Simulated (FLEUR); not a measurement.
# GaS (R-3m) in FLEUR: band structure with LDA

Aim: the band structure of GaS with LDA.

Program: FLEUR MaX-R8.1 (later development tree). These are calculated values, not measurements. Logs are shortened: lines on timing, memory, paths and dates and some standing lists are left out, and cuts for length are marked.

## 1. The structure

The structure is trigonal, space group R-3m (No. 166). Conventional cell: a = 3.604 Å, b = 3.604 Å, c = 23.968 Å, α = 90.00°, β = 90.00°, γ = 120.00°. Around Ga (site symmetry 3m) lie 3 S at 2.34 Å and 1 Ga at 2.44 Å. S (site symmetry 3m) has 3 Ga at 2.34 Å as nearest neighbours.

Measurements of this composition are mostly on another form, of space group No. 194.

## 2. Band structure, LDA

Input file inp.xml:

```xml
<?xml version="1.0" encoding="UTF-8" standalone="no"?>
<fleurInput fleurInputVersion="0.39">
   <comment>
      GaS                                                                                                 
   </comment>
   <calculationSetup>
      <cutoffs Kmax="5.1" Gmax="15.8" GmaxXC="15.8" numbands="0"/>
      <scfLoop itmax="60" minDistance="0.00001" maxIterBroyd="15" imix="Anderson" alpha="0.05" precondParam="0.0" spinf="2.0" sdNocoIR="T"/>
      <coreElectrons ctail="T" frcor="F" kcrel="0" coretail_lmax="0"/>
      <xcFunctional name="vwn" relativisticCorrections="F"/>
      <magnetism jspins="1"/>
      <soc l_soc="F" theta="0.0" phi="0.0" spav="F"/>
      <expertModes spex="0" secvar="F"/>
      <geometryOptimization l_f="F" forcealpha="1.0" forcemix="BFGS" epsdisp="0.00001" epsforce="0.00001"/>
      <ldaU l_linMix="F" mixParam="0.05" spinf="1.0"/>
   </calculationSetup>
   <cell>
      <bzIntegration valenceElectrons="54.0" mode="hist" fermiSmearingEnergy="0.00183747">
         <kPointListSelection listName="default-1"/>
         <!-- k-points included here -->
         <xi:include xmlns:xi="http://www.w3.org/2001/XInclude" href="kpts.xml"> </xi:include>
      </bzIntegration>
      <!-- symmetry operations included here -->
      <xi:include xmlns:xi="http://www.w3.org/2001/XInclude" href="sym.xml"> </xi:include>
[... 36 lines left out ...]
         <lo type="SCLO" l="0" n="3" eDeriv="2"/>
         <lo type="SCLO" l="1" n="3" eDeriv="2"/>
         <lo type="SCLO" l="2" n="3" eDeriv="2"/>
         <lo type="SCLO" l="3" n="4" eDeriv="2"/>
      </species>
   </atomSpecies>
   <atomGroups>
      <atomGroup species="Gallium (Ga)">
         <relPos label="                   1">.0508241900 .0508241900 .0508241900</relPos>
         <relPos label="                   2">-.0508241900 -.0508241900 -.0508241900</relPos>
         <force calculate="T" relaxXYZ="TTT"/>
      </atomGroup>
      <atomGroup species="Sulfur (S)">
         <relPos label="                   3">-.2380518700 -.2380518700 -.2380518700</relPos>
         <relPos label="                   4">.2380518700 .2380518700 .2380518700</relPos>
         <force calculate="T" relaxXYZ="TTT"/>
      </atomGroup>
   </atomGroups>
   <output dos="F" band="F" slice="F">
      <checks vchk="F" cdinf="F"/>
      <bandDOS minEnergy="-.5*Htr" maxEnergy="0.5*Htr" sigma="0.015" storeEVData="T"/>
      <vacuumDOS vacdos="F" integ="F" star="F" nstars="0" locx1="0.0" locy1="0.0" locx2="0.0" locy2="0.0" nstm="0" tworkf="0.0"/>
      <unfoldingBand unfoldBand="F" supercellX="1" supercellY="1" supercellZ="1"/>
      <plotting iplot="0" polar="F">
         <plot TwoD="T" vec1="  1.0  0.0  0.0" vec2="  0.0  1.0  0.0" vec3="  0.0  0.0  1.0" zero="  0.0  0.0  0.0" file="plot"/>
      </plotting>
      <chargeDensitySlicing numkpt="0" minEigenval="0.0" maxEigenval="0.0" nnne="0" pallst="F"/>
      <specialOutput eonly="F"/>
      <moessbauerParams electricFieldGradient="T" isomerShift="T" coreHyperfine="T" valenceHyperfine="T"/>
      <magneticCircularDichroism mcd="F" energyLo="-10.0" energyUp="0.0"/>
   </output>
  <!-- We include the file relax.xml here to enable relaxations (see documentation) -->
  <xi:include xmlns:xi="http://www.w3.org/2001/XInclude" href="relax.xml"> <xi:fallback/> </xi:include>
</fleurInput>
```

Input file crystal.txt:

```
GaS
&input cartesian=F /
1.8018243468  1.0402837716  7.9893054913
-1.8018243468  1.0402837716  7.9893054913
0.0000000000  -2.0805675433  7.9893054913
1.8897261246
1.0 1.0 1.0

4
31 0.0508241900  0.0508241900  0.0508241900
31 0.9491758100  0.9491758100  0.9491758100
16 0.7619481300  0.7619481300  0.7619481300
16 0.2380518700  0.2380518700  0.2380518700

&kpt div1=9 div2=9 div3=9 gamma=T /
```

Input file inp.xml (bands):

```
<?xml version="1.0" encoding="UTF-8" standalone="no"?>
<fleurInput fleurInputVersion="0.39">
   <comment>
      GaS                                                                                                 
   </comment>
   <calculationSetup>
      <cutoffs Kmax="5.1" Gmax="15.8" GmaxXC="15.8" numbands="0"/>
      <scfLoop itmax="60" minDistance="0.00001" maxIterBroyd="15" imix="Anderson" alpha="0.05" precondParam="0.0" spinf="2.0" sdNocoIR="T"/>
      <coreElectrons ctail="T" frcor="F" kcrel="0" coretail_lmax="0"/>
      <xcFunctional name="vwn" relativisticCorrections="F"/>
      <magnetism jspins="1"/>
      <soc l_soc="F" theta="0.0" phi="0.0" spav="F"/>
      <expertModes spex="0" secvar="F"/>
      <geometryOptimization l_f="F" forcealpha="1.0" forcemix="BFGS" epsdisp="0.00001" epsforce="0.00001"/>
      <ldaU l_linMix="F" mixParam="0.05" spinf="1.0"/>
   </calculationSetup>
   <cell>
      <bzIntegration valenceElectrons="54.0" mode="hist" fermiSmearingEnergy="0.00183747">
         <kPointListSelection listName="path-1"/>
         <!-- k-points included here -->
         <xi:include xmlns:xi="http://www.w3.org/2001/XInclude" href="kpts.xml"> </xi:include>
      </bzIntegration>
      <!-- symmetry operations included here -->
      <xi:include xmlns:xi="http://www.w3.org/2001/XInclude" href="sym.xml"> </xi:include>
[... 36 lines left out ...]
         <lo type="SCLO" l="0" n="3" eDeriv="2"/>
         <lo type="SCLO" l="1" n="3" eDeriv="2"/>
         <lo type="SCLO" l="2" n="3" eDeriv="2"/>
         <lo type="SCLO" l="3" n="4" eDeriv="2"/>
      </species>
   </atomSpecies>
   <atomGroups>
      <atomGroup species="Gallium (Ga)">
         <relPos label="                   1">.0508241900 .0508241900 .0508241900</relPos>
         <relPos label="                   2">-.0508241900 -.0508241900 -.0508241900</relPos>
         <force calculate="T" relaxXYZ="TTT"/>
      </atomGroup>
      <atomGroup species="Sulfur (S)">
         <relPos label="                   3">-.2380518700 -.2380518700 -.2380518700</relPos>
         <relPos label="                   4">.2380518700 .2380518700 .2380518700</relPos>
         <force calculate="T" relaxXYZ="TTT"/>
      </atomGroup>
   </atomGroups>
   <output dos="F" band="T" slice="F">
      <checks vchk="F" cdinf="F"/>
      <bandDOS minEnergy="-.5*Htr" maxEnergy="0.5*Htr" sigma="0.015" storeEVData="T"/>
      <vacuumDOS vacdos="F" integ="F" star="F" nstars="0" locx1="0.0" locy1="0.0" locx2="0.0" locy2="0.0" nstm="0" tworkf="0.0"/>
      <unfoldingBand unfoldBand="F" supercellX="1" supercellY="1" supercellZ="1"/>
      <plotting iplot="0" polar="F">
         <plot TwoD="T" vec1="  1.0  0.0  0.0" vec2="  0.0  1.0  0.0" vec3="  0.0  0.0  1.0" zero="  0.0  0.0  0.0" file="plot"/>
      </plotting>
      <chargeDensitySlicing numkpt="0" minEigenval="0.0" maxEigenval="0.0" nnne="0" pallst="F"/>
      <specialOutput eonly="F"/>
      <moessbauerParams electricFieldGradient="T" isomerShift="T" coreHyperfine="T" valenceHyperfine="T"/>
      <magneticCircularDichroism mcd="F" energyLo="-10.0" energyUp="0.0"/>
   </output>
  <!-- We include the file relax.xml here to enable relaxations (see documentation) -->
  <xi:include xmlns:xi="http://www.w3.org/2001/XInclude" href="relax.xml"> <xi:fallback/> </xi:include>
</fleurInput>
```

Potentials or basis: all-electron, FLAPW.

On the command line:

```console
$ inpgen -f crystal.txt -profile fastHighL
$ # inp.xml edited to the form shown
$ mpirun -n 4 fleur_MPI -pe_per_kpt 1
$ mpirun -n 4 fleur_MPI -pe_per_kpt 1   # second run, on inp.xml (bands)
```

The log of the run:

```text
Welcome to FLEUR        (www.flapw.de)
      MaX-Release 8.1          (www.max-centre.eu)

 ========== k-point set info ==========
 Selected k-point list: default-1
 k-point list type: mesh
 9 x 9 x 9
 Number of k points: 85

 ------------Calculation Setup---------------------------
 Number of MPI-tasks      :            4
 Number of PE/node        :            4
 Number of OMP-threads    :            1
 Using exactly            1  PE per kpt
 k-points in parallel     :            4
 pe's per k-point         :            1
 No of k-point loops      :           21
 Info/Warning             : your k-point parallelism is not fully load-balanced
 Using exactly            1  PE per kpt
 Using exactly            1  PE per kpt
 Using exactly            1  PE per kpt
 Eigenvalue solver        :       lapack
 Number of basis functions:         1557
 Approximate size of matrices (H+S) per k-point:         0.036 GB
 --------------------------------------------------------
 Iteration:     1   Distance:       7.56874461 me/bohr^3
 Iteration:     2   Distance:       6.83276177 me/bohr^3
 Iteration:     3   Distance:       3.94717552 me/bohr^3
 Iteration:     4   Distance:       1.58267607 me/bohr^3
 Iteration:     5   Distance:       1.21134213 me/bohr^3
 Iteration:     6   Distance:       0.50944726 me/bohr^3
 Iteration:     7   Distance:       0.34529552 me/bohr^3
 Iteration:     8   Distance:       0.14620977 me/bohr^3
 Iteration:     9   Distance:       0.02223276 me/bohr^3
 Iteration:    10   Distance:       0.01648543 me/bohr^3
 Iteration:    11   Distance:       0.00199883 me/bohr^3
 Iteration:    12   Distance:       0.00200597 me/bohr^3
 Iteration:    13   Distance:       0.00041253 me/bohr^3
 Iteration:    14   Distance:       0.00019185 me/bohr^3
 Iteration:    15   Distance:       0.00004614 me/bohr^3
 Iteration:    16   Distance:       0.00004247 me/bohr^3
 Iteration:    17   Distance:       0.00003134 me/bohr^3
 Iteration:    18   Distance:       0.00000670 me/bohr^3

 ********************************************************************
 Run finished successfully
 Stop message:
   all done
 ********************************************************************
```

It took 9.5 min on 4 MPI ranks of Arm Neoverse V2, shared host.

What came out:

| Property | Result |
| --- | --- |
| Free energy | -127316.2941 eV |
| Band gap on the k mesh | 1.51 eV, direct |
| Band gap along the path | 1.44 eV, direct |
| Valence electrons inside the program's atomic spheres | Ga 19.23; S 3.62 (radii Ga 2.17, S 1.92 bohr) |

Levels at the corners of the path, in eV from the valence-band top:
| point | band 23 | band 24 | band 25 | band 26 | band 27 | band 28 | band 29 | band 30 | band 31 | band 32 |
| --- | --- | --- | --- | --- | --- | --- | --- | --- | --- | --- |
| Γ | -1.48 | -1.48 | -1.46 | -1.46 | -1.21 | 1.99 | 2.88 | 4.56 | 4.56 | 5.80 |
| L | -3.49 | -3.02 | -2.79 | -2.65 | -1.37 | 1.73 | 2.47 | 2.72 | 5.38 | 5.56 |
| B1 | -4.71 | -4.60 | -2.52 | -2.51 | -2.00 | 2.61 | 3.01 | 3.34 | 6.49 | 6.56 |
| B | -4.71 | -4.60 | -2.52 | -2.51 | -2.00 | 2.61 | 3.01 | 3.34 | 6.49 | 6.56 |
| Z | -1.54 | -1.54 | -1.40 | -1.40 | 0.00 | 1.44 | 2.76 | 4.62 | 4.62 | 5.69 |
| Γ | -1.48 | -1.48 | -1.46 | -1.46 | -1.21 | 1.99 | 2.88 | 4.56 | 4.56 | 5.80 |
| X | -4.73 | -4.61 | -2.53 | -2.52 | -1.96 | 2.69 | 2.90 | 3.37 | 6.52 | 6.60 |
| Q | -4.73 | -4.61 | -2.53 | -2.52 | -1.96 | 2.69 | 2.90 | 3.37 | 6.52 | 6.60 |
| F | -3.22 | -3.09 | -2.88 | -2.56 | -1.66 | 1.77 | 2.35 | 2.68 | 5.13 | 5.81 |
| P1 | -3.26 | -3.09 | -2.86 | -2.57 | -1.63 | 1.90 | 2.23 | 2.75 | 5.19 | 5.88 |
| Z | -1.54 | -1.54 | -1.40 | -1.40 | 0.00 | 1.44 | 2.76 | 4.62 | 4.62 | 5.69 |
| L | -3.49 | -3.02 | -2.79 | -2.65 | -1.37 | 1.73 | 2.47 | 2.72 | 5.38 | 5.56 |
| P | -3.26 | -3.09 | -2.86 | -2.57 | -1.63 | 1.90 | 2.23 | 2.75 | 5.19 | 5.88 |

Core levels (eV from the Fermi level):
| atom | levels |
| --- | --- |
| 1 Ga | 1s1/2 -10203.2, 2s1/2 -1254.9, 2p1/2 -1111.6, 2p3/2 -1084.0 |
| 2 Ga | 1s1/2 -10203.2, 2s1/2 -1254.9, 2p1/2 -1111.6, 2p3/2 -1084.0 |
| 3 S | 1s1/2 -2390.5, 2s1/2 -204.4, 2p1/2 -151.0, 2p3/2 -149.7 |
| 4 S | 1s1/2 -2390.5, 2s1/2 -204.4, 2p1/2 -151.0, 2p3/2 -149.7 |
